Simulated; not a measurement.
**Energy ranking of SiS2 structures**

Theory: DFT PBE+D3(BJ), scalar-relativistic, plane waves, PAW. Settings: cutoff 420 eV, Γ-centred meshes spaced at most about 0.3 Å⁻¹ (2π included), Gaussian smearing. No spin polarisation.

Formation energies are uncorrected and refer to the elements' standard structures at the same level.

All energies are static (0 K, no zero-point motion). Only the structures computed here compete, so a lower one can exist. Kohn–Sham gaps at this level usually fall short of measured ones.

Invented guesses and database cells were relaxed alike, and ends that match in structure were merged. ΔE counts from the first row. Coordination counts S atoms around Si (those within 1.25 times the shortest such distance or 1.15 times the sum of covalent radii). The ends were matched against large subsets of the Crystallography Open Database and the Materials Project, so a missing match doesn't prove that a structure is unreported.

| # | reached from | type and space group | atoms | Å³/atom | coordination | ΔE (meV/atom) | gap on mesh (eV) | in databases | checks |
| --- | --- | --- | --- | --- | --- | --- | --- | --- | --- |
| 1 | a Materials Project cell | P2_1/c (No. 14) | 12 | 22.4 | Si 4 | 0 | 2.97 | Materials Project | - |
| 2 | a Materials Project cell | Ibam (No. 72) | 6 | 23.8 | Si 4 | 10 | 2.65 | Materials Project, matches COD | - |
| 3 | close-packed anion layers stacked AB | cadmium iodide, P-3m1 (No. 164) | 3 | 17.7 | Si 6 | 28 | 1.36 | no match | phonons real on a 3×3×1 q mesh, imaginary between its points (to 11i cm⁻¹, which can come from the interpolation) |
| 4 | close-packed anion layers stacked AB, repeated with a shift to C | cadmium chloride, R-3m (No. 166) | 3 | 17.9 | Si 6 | 31 | 1.11 | no match | - |

The lowest: Space group P2_1/c (No. 14), monoclinic, a = 6.169 Å, b = 7.708 Å, c = 5.825 Å, β = 104.1°. Si has 4 S at 2.14–2.15 Å; S on its first site has 2 Si at 2.14–2.15 Å; around S on its second site lie 2 Si at 2.14 Å. Its energy over the elements is −0.673 eV/atom. It lies below the elements, which doesn't yet make it stable against other compounds or structures. The Crystallography Open Database (COD) lists a cell that the form in Ibam (No. 72) matches; that form lies 10 meV/atom higher at this level, which the functional's error, temperature or pressure may reverse in nature.

```
Si S
1.0
     6.16903    0.00000    0.00000
     0.00000    7.70782    0.00000
    -1.42101    0.00000    5.64940
Si S
4 8
Cartesian
  -0.1137 2.8116 3.5117
  4.1513 6.6655 4.9624
  4.8618 4.8962 2.1377
  0.5968 1.0423 0.6870
  0.6926 4.7001 2.8845
  3.3449 0.8462 5.5896
  4.0554 3.0077 2.7649
  1.4031 6.8616 0.0598
  0.8766 1.0533 2.8128
  4.5819 4.9072 0.0119
  3.8714 6.6546 2.8366
  0.1661 2.8007 5.6375
```

The second: Space group Ibam (No. 72), orthorhombic, a = 5.460 Å, b = 9.468 Å, c = 5.530 Å. Around Si lie 4 S at 2.14 Å and 2 Si at 2.76 Å; S has 2 Si at 2.14 Å. Counting S atoms around Si, the first and the second both have Si 4. Cells relaxed within their symmetry can be saddle points. Some candidate types were left out of the draw beforehand, so a known form may be missing.
